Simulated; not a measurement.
## What DFT gives for AlBW

```
CELL_PARAMETERS angstrom
3.21245 0.00000 0.00000
1.60623 -6.97651 0.00000
0.00000 0.00000 -3.11251
ATOMIC_POSITIONS crystal
W 0.91002 0.17996 0.75000
W 0.08998 0.82004 0.25000
Al 0.30058 0.39884 0.25000
Al 0.69942 0.60116 0.75000
B 0.46450 0.07100 0.25000
B 0.53550 0.92900 0.75000
```

Single point with PBE, no spin polarisation. Cutoff 420 eV, PAW datasets, 8×8×8 Γ-centred k mesh, fermi-dirac filling (width 0.1 eV).

What is the formation energy?

-0.30 eV an atom against the elements' usual phases (free molecules for gases, crystals otherwise, with no correction for O₂ or N₂), so it is bound against them; other compounds may still compete. Relaxing would lower it.

Where is the largest force?

The largest is on B5 (and as large on other atoms): 0.33 eV/Å, components (0.00, 0.33, 0.00). It makes 58° with the line to a nearest neighbour, B6 at 1.84 Å.

What does the stress say?

The pressure is 2.1 GPa (compression positive), so with the atoms held at these fractions the cell would first expand.

Is there a gap?

It is a metal, with about 0.89 states/eV a cell as the mean within 0.25 eV of the Fermi level, mostly W d (71 %) and Al p (14 %).

Give the Bader charges.

Bader charges in e: Al +1.31, B -0.93, W -0.38. In the mean Al gives up most and B takes most.

Origin: a database entry at a rescaled volume.

Timing: the run behind this (6 atoms in its input) took 85 s of wall time on one thread (processor not recorded). The program was a development build.
